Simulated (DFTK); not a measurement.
Runs of DFTK 0.8.2 on SbAs. Symmetry: R3m, No. 160, trigonal system. The conventional cell has a = 4.065 Å, b = 4.065 Å, c = 11.150 Å, α = 90.00°, β = 90.00°, γ = 120.00°. Sb (site symmetry 3m) has 3 As at 2.73 Å as nearest neighbours. As (site symmetry 3m) is surrounded by 3 Sb at 2.73 Å. The cell is a database's computed one.

```csv
task,level,potentials or basis,k mesh,cutoff (eV),valence electrons,SCF tolerance on the density,SCF solver,symmetries used,mesh quality,gap on the mesh (eV),pressure (GPa),V0 of scaled cells (Å³/atom),B0 (GPa),largest force (eV/Å)
equation of state,r2SCAN,"cp2k.nc.sr.pbe.v0_1.largecore.gth (PBE, GTH)",5 × 5 × 5,707,"As 5, Sb 5",1e-06,ScfAndersonSolver,-,coarse,-,-,26.93,63,-
equation of state,LDA,dojo.nc.sr.lda.v0_4_1.standard.upf (LDA),5 × 5 × 5,1143,"As 15, Sb 15",1e-06,-,-,coarse,-,-,25.25,71,-
band structure,PBE,SPMS 1.0 (PBE),6 × 6 × 6,816,"As 15, Sb 15",1e-06,-,-,not flagged,none,1.0,-,-,0.13
equation of state,PBEsol,dojo.nc.sr.pbesol.v0_4_1.standard.upf (PBEsol),5 × 5 × 5,1143,"As 15, Sb 15",1e-06,-,-,coarse,-,-,25.79,68,-
equation of state,AM05,"cp2k.nc.sr.pbe.v0_1.largecore.gth (PBE, GTH)",6 × 6 × 6,544,"As 5, Sb 5",1e-06,-,-,not flagged,-,-,(c),63,-
single point,HSE06,SG15 1.2 (PBE),2 × 2 × 2,952,"As 5, Sb 15",1e-05,-,no,coarse,0.71,-,-,-,2.71
band structure,TASK,SG15 1.2 (PBE),5 × 5 × 5,1225,"As 5, Sb 15",1e-06,-,-,coarse,-,(b),-,-,0.55
band structure,PBEsol,"cp2k.nc.sr.pbe.v0_1.largecore.gth (PBE, GTH)",8 × 8 × 8,544,"As 5, Sb 5",1e-06,-,-,not flagged,none,0.0,-,-,(a)
```

Alike in all rows: no spin polarisation; cell as given; smearing fermi-dirac 0.05 eV.

Question: Fill in the values left out.

Answer: (a) 0.34; (b) 2.9; (c) 26.59.

Caveats: some runs use coarse meshes; the potentials were made for another functional, which shifts forces and pressure (some runs); the cell was scaled at fixed shape and fractional positions, which overstates the stiffness of a crystal with free parameters, most of all of layers and chains (some runs); spin-orbit coupling is left out, which moves the levels of the heavy elements (some runs); GTH potentials come without recommended cutoffs, and this one wasn't checked for convergence (some runs); the program warned that the kinetic-energy density falls under its von Weizsäcker bound, which can give unphysical results (some runs); this program's HSE differs a little from the usual definition (some runs).

A k mesh can miss the band edges, and the runs leave out spin-orbit coupling on As, Sb.

A gap of «none» marks a metal or a gap under the smearing width.

Run times: 8 timed runs behind this (inputs of 2 atoms) took 69 s to 25 min of wall time each (median 13 min), on one thread of AMD EPYC 9R14 (Zen 4) or Intel Xeon 6975P-C (Granite Rapids). Among them: PBEsol band structure, 69 s; AM05 equation of state, 3.5 min; TASK band structure, 12 min; r2SCAN equation of state, 14 min; HSE06 single point, 21 min; LDA equation of state, 25 min. Launch command: `julia --threads=1 run.jl`. This isn't a like-for-like benchmark. The hosts were shared, so the times are rough.
